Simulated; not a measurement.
Fe:

```xyz
2
Lattice="2.4154 0.0000 0.0000 1.2013 2.3587 0.0000 0.0073 -0.0002 4.2731" Properties=species:S:1:pos:R:3 pbc="T T T"
Fe    0.6084    0.5412    1.0683
Fe    3.0155    1.8173    3.2048
```

This isn't the form of Fe at room conditions, which is bcc.

Base run:

- Program: an electronic-structure code
- Functional: PBEsol
- Potentials or basis: built-in PAW
- Cutoff: 420 eV (not typed: the program's choice for these potentials)
- k mesh: 12 × 11 × 6
- Occupations: fermi-dirac, width 0.05 eV
- Spin: no spin polarisation

Its results: band gap on the k mesh none (metal or under the smearing width); pressure -39.4 GPa; largest force 0.476 eV/Å.

Task: The run is repeated on the same cell with these changes: spin from no spin polarisation to collinear spin, random start. What comes out?

Result: Band gap on the k mesh none (metal or under the smearing width); pressure -11.9 GPa; net moment -5.00 μB per cell; site moments Fe -2.51 μB; largest force 0.077 eV/Å.

Caveats: the PAW data sets come from PBE, with cores solved anew for the run's functional, which leaves a small shift of forces and pressure; the pressure on the cell as given is tens of GPa (some runs).

Timing: of two timed runs behind this (PBEsol single point; inputs of 2 atoms), the shorter needed 4.3 s of wall time and the longer 60 s, on 2 threads of Arm Neoverse V2. Launch command: `dft run input.yaml --threads 2 --pin off --max-ram 5632MiB --backend cpu --events-out ev --progress --plain --runs-dir out`. The hosts were shared with other jobs. The program was a development build.
